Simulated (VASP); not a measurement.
# Si11C12 (a cell with a defect) in VASP: a series of runs

One crystal, Si11C12 (a cell with a defect), is run at these levels: PBEsol, LDA; tasks: single point.

Program: VASP 6.6.1. These are calculated values, not measurements. Logs are shortened: lines on timing, memory, paths and dates and some standing lists are left out, and cuts for length are marked.

## (1) The structure

The cell holds a defect, 23 atoms: a = 9.245 Å, b = 6.163 Å, c = 6.163 Å, α = 60.00°, β = 60.00°, γ = 60.00°.

## (2) Single point, PBEsol, collinear spin, ferromagnetic start

Contents of INCAR:

```
SYSTEM = Si11C12
ALGO     = Normal         ! electronic algorithm
EDIFF    = 1E-5           ! SCF threshold, eV
ENCUT    = 450            ! plane-wave cutoff, eV
GGA      = PS             ! functional
ISIF     = 2              ! what is computed and relaxed
ISMEAR   = 0              ! smearing method
ISPIN    = 2              ! spin polarisation
ISYM     = 0            
KPAR     = 4            
LASPH    = .TRUE.         ! aspherical terms in the spheres
LCHARG   = .FALSE.        ! write CHGCAR
LORBIT   = 11             ! projections on sites
LREAL    = Auto         
LWAVE    = .FALSE.        ! write WAVECAR
MAGMOM   = 0 0 0 0 0 0 0 0 0 0 0 0.5 0.5 0.5 0 0 0 0 0 0.5 0 0 0 ! initial moments
NBANDS   = 67             ! bands
NELM     = 120            ! most SCF steps
PREC     = Accurate       ! precision mode
SIGMA    = 0.03           ! smearing width, eV
```

Contents of KPOINTS:

```
k-points
0
G
  2 3 3
  0 0 0
```

Contents of POSCAR:

```
Si11C12                                 
1.0
    0.0000000000      6.5370000000      6.5370000000
    4.3580000000      0.0000000000      4.3580000000
    4.3580000000      4.3580000000      0.0000000000
  Si              C             
    11    12
Direct
     0.9968692440801695    0.9951490724933190    0.5057527177505334
     0.9967334426166387    0.5035306479267452    0.9976973947195144
     0.9965856238222887    0.5029421525083799    0.5057553416707807
     0.3365235151065154    0.9989900543797848    0.0007506781005101
     0.3380673467700349    0.9976687676058408    0.4975079330236257
     0.3379467258929407    0.4956693825196005    0.9998126122270111
     0.3337396469971626    0.4991828806439948    0.5011793388947571
     0.6743151257471692    0.9955719077151673    0.9975279576616214
     0.6673604214335664    0.9986385592248826    0.5025112334481332
     0.6672304384142678    0.5004403127797266    0.0009889322326897
     0.6681955011010676    0.4984153471013384    0.5005862918866797
     0.0934854443121961    0.1408729953202763    0.1430438561394289
     0.0938081654599907    0.1375863276294239    0.5822735991529897
     0.0937485586248868    0.5796558538772630    0.1403943112913090
     0.0835964685791536    0.6237143794480137    0.6262280787023251
     0.4263381177884896    0.1195483300632667    0.1214217732428864
     0.4155903675613217    0.1246996075014488    0.6282049458986849
     0.4154426983103571    0.6263733188143499    0.1268308017234762
     0.4182069313657698    0.6232290709199264    0.6253227309109862
     0.7267502529547772    0.1369847574718221    0.1391105463918316
     0.7507787304676709    0.1238688558038205    0.6253320548206140
     0.7506198728520415    0.6233922354545114    0.1260962842152466
     0.7491293597415289    0.6250911827970885    0.6274185858943752
```

Potentials or basis: VASP PAW PBE potentials, release 64 (Si, C).

On the command line:

```bash
$ cat potpaw_PBE.64/Si/POTCAR potpaw_PBE.64/C/POTCAR > POTCAR
$ mpirun -np 4 vasp_std > vasp.out
```

OUTCAR:

```text
SYSTEM = Si11C12
   EDIFF = 1E-5
   ENCUT = 450
   GGA = PS
   ISIF = 2
   ISMEAR = 0
   ISPIN = 2
   ISYM = 0
   LASPH = .TRUE.
   LORBIT = 11
   LREAL = Auto
   NELM = 120
   PREC = Accurate

 ion  position               nearest neighbor table
   1  0.997  0.995  0.506-  12 1.84  13 1.85  21 1.86  15 1.87   8 3.01   2 3.03   3 3.03   9 3.05
                            11 3.07   7 3.09   4 3.13   3 3.13   2 3.13   5 3.14
   2  0.997  0.504  0.998-  12 1.84  14 1.85  22 1.86  15 1.87   8 3.01   1 3.03   3 3.03  10 3.05
                            11 3.07   7 3.09   4 3.13   3 3.13   1 3.13   6 3.14
   3  0.997  0.503  0.506-  14 1.85  13 1.85  23 1.87  15 1.87   2 3.03   1 3.03  10 3.05   9 3.05
                            11 3.07   7 3.09   1 3.13   2 3.13   5 3.14   6 3.14
   4  0.337  0.999  0.001-  12 1.85  17 1.87  18 1.88  16 1.89   9 3.06   5 3.06   6 3.06  10 3.06
                             7 3.08   7 3.08   6 3.10   5 3.10   8 3.10   2 3.13   1 3.13
   5  0.338  0.998  0.498-  13 1.85  17 1.88  19 1.88  16 1.89   9 3.06  11 3.06   4 3.06   6 3.07
                             7 3.08   7 3.08   6 3.09   8 3.10   4 3.10   3 3.14   1 3.14
   6  0.338  0.496  1.000-  14 1.85  18 1.88  19 1.88  16 1.89  10 3.06   4 3.06  11 3.06   5 3.07
                             7 3.08   7 3.08   5 3.09   8 3.10   4 3.10   2 3.14   3 3.14
   7  0.334  0.499  0.501-  18 1.88  17 1.88  19 1.89  15 1.89   4 3.08   5 3.08   6 3.08   6 3.08
                             4 3.08   5 3.08  10 3.08   9 3.08   1 3.09  11 3.09   2 3.09   3 3.09
   8  0.674  0.996  0.998-  20 1.83  16 1.87  22 1.87  21 1.87   1 3.01   2 3.01   9 3.07  10 3.07
                            11 3.08  11 3.08  10 3.09   9 3.09   5 3.10   6 3.10   4 3.10
   9  0.667  0.999  0.503-  20 1.84  21 1.88  23 1.88  17 1.90   1 3.05   3 3.05   5 3.06   4 3.06
                            10 3.07   8 3.07  11 3.08   7 3.08  11 3.09   8 3.09  10 3.09
  10  0.667  0.500  0.001-  20 1.84  22 1.88  23 1.88  18 1.90   2 3.05   3 3.05   6 3.06   4 3.06
                             9 3.07   8 3.07  11 3.08   7 3.08  11 3.09   8 3.09   9 3.09
  11  0.668  0.498  0.501-  22 1.88  21 1.88  23 1.89  19 1.89   5 3.06   6 3.06   3 3.07   2 3.07
                             1 3.07  10 3.08   9 3.08   8 3.08   8 3.08   9 3.09  10 3.09   7 3.09
  12  0.093  0.141  0.143-   2 1.84   1 1.84   4 1.85
  13  0.094  0.138  0.582-   1 1.85   3 1.85   5 1.85
  14  0.094  0.580  0.140-   2 1.85   3 1.85   6 1.85
  15  0.084  0.624  0.626-   1 1.87   2 1.87   3 1.87   7 1.89
  16  0.426  0.120  0.121-   8 1.87   4 1.89   5 1.89   6 1.89
  17  0.416  0.125  0.628-   4 1.87   5 1.88   7 1.88   9 1.90
  18  0.415  0.626  0.127-   4 1.88   6 1.88   7 1.88  10 1.90
  19  0.418  0.623  0.625-   5 1.88   6 1.88   7 1.89  11 1.89
  20  0.727  0.137  0.139-   8 1.83   9 1.84  10 1.84
  21  0.751  0.124  0.625-   1 1.86   8 1.87   9 1.88  11 1.88
  22  0.751  0.623  0.126-   2 1.86   8 1.87  10 1.88  11 1.88
  23  0.749  0.625  0.627-   3 1.87   9 1.88  10 1.88  11 1.89

IMPORTANT INFORMATION: All symmetrisations will be switched off!
NOSYMM: (Re-)initialisation of all symmetry stuff for point group C_1.

----------------------------------------------------------------------------------------

                                     Primitive cell

  volume of cell :     248.3036

  direct lattice vectors                    reciprocal lattice vectors
     0.000000000  6.537000000  6.537000000    -0.076487685  0.076487685  0.076487685
     4.358000000  0.000000000  4.358000000     0.114731528 -0.114731528  0.114731528
     4.358000000  4.358000000  0.000000000     0.114731528  0.114731528 -0.114731528

  length of vectors
     9.244714057  6.163142705  6.163142705     0.132480557  0.198720836  0.198720836

  position of ions in fractional coordinates (direct lattice)
     0.996869244  0.995149072  0.505752718
     0.996733443  0.503530648  0.997697395
     0.996585624  0.502942153  0.505755342
     0.336523515  0.998990054  0.000750678
     0.338067347  0.997668768  0.497507933
     0.337946726  0.495669383  0.999812612
[... 15 lines left out ...]
     0.750619873  0.623392235  0.126096284
     0.749129360  0.625091183  0.627418586

  ion indices of the primitive-cell ions
   primitive index   ion index
                 1           1
                 2           2
                 3           3
                 4           4
                 5           5
                 6           6
[... 15 lines left out ...]
                22          22
                23          23

----------------------------------------------------------------------------------------

 KPOINTS: k-points

Automatic generation of k-mesh.
 Grid dimensions read from file:
 generate k-points for:    2    3    3

 Generating k-lattice:

[... 46 lines left out ...]
   LASPH  =      T    aspherical Exc in radial PAW
   ENCUT  =  450.0 eV  33.07 Ry    5.75 a.u.  15.99 10.66 10.66*2*pi/ulx,y,z
   NELM   =    120;   NELMIN=  2; NELMDL= -5     # of ELM steps
   EDIFF  = 0.1E-04   stopping-criterion for ELM
   LREAL  =      T    real-space projection
   EDIFFG = 0.1E-03   stopping-criterion for IOM
   NSW    =      0    number of steps for IOM
   IBRION =     -1    ionic relax: 0-MD 1-quasi-New 2-CG
   NFREE  =      0    steps in history (QN), initial steepest desc. (CG)
   ISIF   =      2    stress and relaxation
   ISYM   =      0    0-nonsym 1-usesym 2-fastsym
   POTIM  = 0.5000    time-step for ionic-motion
   TEBEG  =    0.0;   TEEND  =   0.0 temperature during run
   PSTRESS=    0.0 pullay stress
   NELECT =      92.0000    total number of electrons
   NUPDOWN=      -1.0000    fix difference up-down
   EMIN   =  10.00;   EMAX   =-10.00  energy-range for DOS
   EFERMI =   0.00;   METHOD = LEGACY
   ISMEAR =     0;   SIGMA  =   0.03  broadening in eV -4-tet -1-fermi 0-gaus
   EFERMI_NEDOS =   21; number of points for ismear=-14 and -15
   IALGO  =     38    algorithm
   IMIX   =      4    mixing-type and parameters
     AMIX     =   0.40;   BMIX     =  1.00
     AMIX_MAG =   1.60;   BMIX_MAG =  1.00
  volume/ion in A,a.u.               =      10.80        72.85
  Fermi-wavevector in a.u.,A,eV,Ry     =   1.175826  2.221989 18.810969  1.382567
  Thomas-Fermi vector in A             =   2.312200
   LORBIT       =     11    0 simple, 1 ext, 2 COOP (PROOUT), +10 PAW based schemes
   GGA     = PS    functional components
   LHFCALC =     F    Hartree Fock is set to
   AEXX    =    0.0000 exact exchange contribution
   IVDW    =     0    specifies the selected vdW correction
   LEPSILON=     F    determine dielectric tensor
   LRPA    =     F    only Hartree local field effects (RPA)
 spin polarized calculation
 Gauss-broadening in eV      SIGMA  =   0.03
  energy-cutoff  :      450.00
  volume of cell :      248.30
 maximum number of plane-waves:      5443
 NGX is ok and might be reduce to    64
   NGX = 31   NGY = 21   NGZ = 21

 number of electron      92.0000000 magnetization       0.0015035

 number of electron      92.0000000 magnetization      -0.0031865

 Free energy of the ion-electron system (eV)
  ---------------------------------------------------
  ext. energy  EPLUGINS =         0.00000000
  ---------------------------------------------------
  free energy    TOTEN  =      -177.91792279 eV

  energy without entropy =     -177.91692012  energy(sigma->0) =     -177.91742146

 E-fermi :   7.8875     XC(G=0): -11.2074

 val. band max:        7.8645189957   @ k =   0.0000   0.0000   0.0000
 cond. band min:       7.9205606120   @ k =   0.5000  -0.3333   0.3333
 fundamental gap:      0.0560416163
 Fermi energy:         7.8875032056

 spin component 1

 k-point     1 :       0.0000    0.0000    0.0000
  band No.  band energies     occupation
      1      -8.1228      1.00000
      2      -6.1252      1.00000
      3      -6.0398      1.00000
      4      -4.6764      1.00000
      5      -4.6152      1.00000
      6      -4.4289      1.00000
[... 599 lines left out ...]
     57      12.8592      0.00000
     58      13.0336      0.00000
 Fermi energy:         7.8875032056

 spin component 2

 k-point     1 :       0.0000    0.0000    0.0000
  band No.  band energies     occupation
      1      -8.1229      1.00000
      2      -6.1254      1.00000
      3      -6.0397      1.00000
      4      -4.6766      1.00000
      5      -4.6152      1.00000
      6      -4.4290      1.00000
[... 599 lines left out ...]
     57      12.8592      0.00000
     58      13.0336      0.00000
 [bands above 58 left out]

------------------------ aborting loop because EDIFF is reached ----------------------------------------

  FORCE on cell =-STRESS in cart. coord.  units (eV):
  Direction    XX          YY          ZZ          XY          YZ          ZX
  --------------------------------------------------------------------------------------
  -------------------------------------------------------------------------------------
  Total        3.1842663      2.9356989      2.9353076     -1.8467386      1.4959384     -1.8499279
  in kB       20.5464610     18.9425812     18.9400565    -11.9160707      9.6525347    -11.9366497
  external PRESSURE =      19.4763662 kB  Pullay stress =       0.0000000 kB

 VOLUME and BASIS-vectors are now :
 -----------------------------------------------------------------------------
  energy-cutoff  :      450.00
  volume of cell :      248.30
      direct lattice vectors                 reciprocal lattice vectors
     0.000000000  6.537000000  6.537000000    -0.076487685  0.076487685  0.076487685
     4.358000000  0.000000000  4.358000000     0.114731528 -0.114731528  0.114731528
     4.358000000  4.358000000  0.000000000     0.114731528  0.114731528 -0.114731528

 POSITION                                       TOTAL-FORCE (eV/Angst)
 -----------------------------------------------------------------------------------
      6.54093      8.72060     10.85339         0.106619     -0.066276     -0.068455
      6.54235     10.86361      8.71003         0.101922     -0.071270     -0.057416
      4.39590      8.71876      8.70650         0.039665     -0.101884     -0.095808
      4.35687      2.20313      6.55345         0.028123      0.030149      0.016704
      6.51598      4.37809      6.55779        -0.025279      0.112573      0.064498
      6.51731      6.56634      4.36928        -0.033214      0.067347      0.106340
[... 15 lines left out ...]
      3.26627      5.45633      7.62355         0.028890     -0.012560     -0.016431
      5.45844      7.63135      7.62121         0.017430     -0.031076     -0.032796
 -----------------------------------------------------------------------------------
    total drift:                               -0.008320     -0.009248     -0.002397

  FREE ENERGIE OF THE ION-ELECTRON SYSTEM (eV)
  ---------------------------------------------------
  free  energy   TOTEN  =      -177.9179227938 eV

  energy  without entropy=     -177.9169201248  energy(sigma->0) =     -177.91742146

 total charge

# of ion       s       p       d       tot
------------------------------------------
    1        0.712   1.005   0.000   1.717
    2        0.712   1.005   0.000   1.717
    3        0.710   0.997   0.000   1.706
    4        0.713   0.993   0.000   1.705
    5        0.710   0.985   0.000   1.694
    6        0.710   0.985   0.000   1.694
[... 15 lines left out ...]
   22        0.837   1.717   0.000   2.554
   23        0.836   1.711   0.000   2.547
--------------------------------------------------
tot         18.054  30.735   0.000  48.789

 magnetization (x)

# of ion       s       p       d       tot
------------------------------------------
    1       -0.000  -0.000   0.000  -0.000
    2       -0.000  -0.000   0.000  -0.000
    3       -0.000  -0.000   0.000  -0.000
    4       -0.000  -0.000   0.000  -0.000
    5        0.000   0.000   0.000   0.000
    6        0.000   0.000   0.000   0.000
[... 15 lines left out ...]
   22       -0.000  -0.000   0.000  -0.000
   23       -0.000  -0.000   0.000  -0.000
--------------------------------------------------
tot         -0.000  -0.002   0.000  -0.002
```

Wall time 4.4 min (4 MPI ranks of Intel Xeon Platinum 8488C (Sapphire Rapids), shared host); peak memory 0.57 GiB.

Results:

```
Free energy                                           : -177.9179 eV
Largest force                                         : 0.396 eV/Å
Band gap on the k mesh                                : 0.06 eV, indirect (least direct gap 0.67 eV)
Net moment                                            : 0.00 μB per cell
Valence electrons inside the program's atomic spheres : Si 1.72, 1.71, 1.69, 1.68, 1.70; C 2.44, 2.43, 2.55, 2.53, 2.54, 2.46
```

Forces in eV/Å, atoms in the order of the input:
```
Si   0.107 -0.066 -0.068
Si   0.102 -0.071 -0.057
Si   0.040 -0.102 -0.096
Si   0.028  0.030  0.017
Si  -0.025  0.113  0.064
Si  -0.033  0.067  0.106
Si  -0.020  0.015  0.001
Si   0.157  0.139  0.139
Si  -0.151 -0.057  0.144
Si  -0.158  0.137 -0.056
Si  -0.020  0.029  0.025
C    0.068  0.054  0.049
C    0.060 -0.343  0.029
C    0.051  0.016 -0.338
C   -0.045  0.044  0.046
C   -0.008 -0.028 -0.030
C    0.026 -0.033 -0.027
C    0.019 -0.028 -0.026
C    0.034 -0.022 -0.026
C   -0.314  0.170  0.172
C    0.036 -0.019 -0.020
C    0.029 -0.013 -0.016
C    0.017 -0.031 -0.033
```

Caveat: the cutoff is under 1.25 times the usual one of these potentials, so pressure, stress and relaxed cells hold a basis-set (Pulay) error; the PAW data sets were made with another functional, which shifts forces and pressure a little.

## (3) Single point, LDA, collinear spin, ferromagnetic start

Edit INCAR of step 2 so:

```diff
@@ -4,3 +4,3 @@
 ENCUT    = 450            ! plane-wave cutoff, eV
-GGA      = PS             ! functional
+GGA      = CA             ! functional
 ISIF     = 2              ! what is computed and relaxed
@@ -18,2 +18,3 @@
 NELM     = 120            ! most SCF steps
+NUPDOWN  = 2              ! fixed moment
 PREC     = Accurate       ! precision mode
```

KPOINTS is that of step 2.

POSCAR is that of step 2.

Potentials or basis: VASP PAW LDA potentials, release 64 (Si, C).

On the command line:

```bash
$ cat potpaw_LDA.64/Si/POTCAR potpaw_LDA.64/C/POTCAR > POTCAR
$ mpirun -np 4 vasp_std > vasp.out
```

Run time: 3.4 min. Hardware: 4 MPI ranks of Intel Xeon Platinum 8488C (Sapphire Rapids), shared host; peak memory 0.41 GiB.

It converged, with:

| Item | Value |
| --- | --- |
| Free energy | -185.7669 eV |
| Largest force | 0.154 eV/Å |
| Net moment | 2.00 μB per cell |
| Site moments | Si -0.00, -0.01, +0.01; C +0.15, +0.19, +0.01, +0.06, +0.03, +0.00, +0.31 μB |
| Valence electrons inside the program's atomic spheres | Si 1.73, 1.72, 1.71, 1.70, 1.69; C 2.44, 2.55, 2.54, 2.48, 2.56 |

Forces in eV/Å, atoms in the order of the input:
```
Si   0.009 -0.005  0.057
Si   0.003  0.055  0.003
Si  -0.061 -0.014 -0.007
Si  -0.006 -0.005 -0.019
Si   0.042 -0.003 -0.028
Si   0.035 -0.025 -0.010
Si  -0.001  0.003 -0.011
Si   0.068  0.052  0.052
Si  -0.057 -0.057  0.069
Si  -0.063  0.061 -0.057
Si   0.001  0.002 -0.001
C    0.053  0.076  0.071
C   -0.091 -0.077  0.083
C   -0.098  0.071 -0.072
C   -0.007 -0.009 -0.006
C    0.042 -0.026 -0.028
C    0.015  0.000 -0.002
C    0.008 -0.002  0.007
C    0.001 -0.003 -0.006
C    0.089 -0.090 -0.088
C    0.011  0.008 -0.014
C    0.003 -0.006  0.011
C    0.003 -0.006 -0.008
```

Caveat: the k mesh is coarse (spacing up to 0.42 Å⁻¹), so the values aren't converged; the cutoff is under 1.25 times the usual one of these potentials, so pressure, stress and relaxed cells hold a basis-set (Pulay) error; the total moment is fixed, so each spin has its own Fermi level.

## (4) Single point, PBEsol, collinear spin, ferromagnetic start

Edit INCAR of step 3 so:

```diff
@@ -4,3 +4,3 @@
 ENCUT    = 450            ! plane-wave cutoff, eV
-GGA      = CA             ! functional
+GGA      = PS             ! functional
 ISIF     = 2              ! what is computed and relaxed
```

Contents of KPOINTS:

```
k-points
0
G
  3 4 4
  0 0 0
```

POSCAR is that of step 3.

Potentials or basis: VASP PAW PBE potentials, release 64 (Si, C).

On the command line:

```bash
$ cat potpaw_PBE.64/Si/POTCAR potpaw_PBE.64/C/POTCAR > POTCAR
$ mpirun -np 4 vasp_std > vasp.out
```

It took 9.4 min on 4 MPI ranks of Intel Xeon Platinum 8488C (Sapphire Rapids), shared host; peak memory 0.75 GiB.

The run converged. Its results:

```yaml
Free_energy: -177.5890 eV
Largest_force: 0.067 eV/Å
Net_moment: 2.00 μB per cell
Site_moments: Si -0.00, -0.01, +0.01; C +0.13, +0.19, +0.01, +0.06, +0.03, +0.33 μB
Valence_electrons_inside_the_program's_atomic_spheres: Si 1.72, 1.71, 1.70, 1.69, 1.68; C 2.44, 2.43, 2.55, 2.53, 2.47
```

Forces in eV/Å, atoms in the order of the input:
```
Si   0.009  0.004  0.029
Si   0.004  0.025  0.013
Si  -0.065 -0.015 -0.008
Si   0.030  0.019  0.006
Si   0.024 -0.025 -0.010
Si   0.015 -0.007 -0.030
Si   0.009 -0.003 -0.017
Si   0.026  0.000  0.000
Si   0.012 -0.016  0.008
Si   0.005  0.001 -0.016
Si   0.007 -0.004 -0.008
C   -0.013  0.003  0.000
C    0.000  0.017 -0.023
C   -0.009 -0.036  0.019
C   -0.028  0.009  0.012
C    0.021  0.008  0.006
C   -0.006  0.004  0.016
C   -0.013  0.015  0.012
C   -0.004  0.001 -0.003
C   -0.035  0.019  0.022
C    0.012  0.001 -0.013
C    0.004 -0.005  0.004
C   -0.004 -0.016 -0.018
```

Caveat: the cutoff is under 1.25 times the usual one of these potentials, so pressure, stress and relaxed cells hold a basis-set (Pulay) error; the PAW data sets were made with another functional, which shifts forces and pressure a little; the total moment is fixed, so each spin has its own Fermi level.

## (5) Summary

```tsv
level	potentials or basis	fixed moment (μB)	k mesh	mesh quality	moment (μB)	largest force (eV/Å)
PBEsol	VASP PAW PBE potentials, release 64 (Si, C)	-	2 × 3 × 3	not flagged	0.00	0.40
LDA	VASP PAW LDA potentials, release 64 (Si, C)	2	2 × 3 × 3	coarse	2.00	0.15
PBEsol	VASP PAW PBE potentials, release 64 (Si, C)	2	3 × 4 × 4	not flagged	2.00	0.07
```

Alike in all rows: task single point; spin collinear, ferromagnetic start; cell as given; cutoff (eV) 450; smearing gaussian 0.03 eV.

Caveats: some runs use coarse meshes; the cutoff is under 1.25 times the usual one of these potentials, so pressure, stress and relaxed cells hold a basis-set (Pulay) error; the PAW data sets were made with another functional, which shifts forces and pressure a little (some runs); the total moment is fixed, so each spin has its own Fermi level (some runs).

Absolute energies hang on the potentials; compare differences alone.
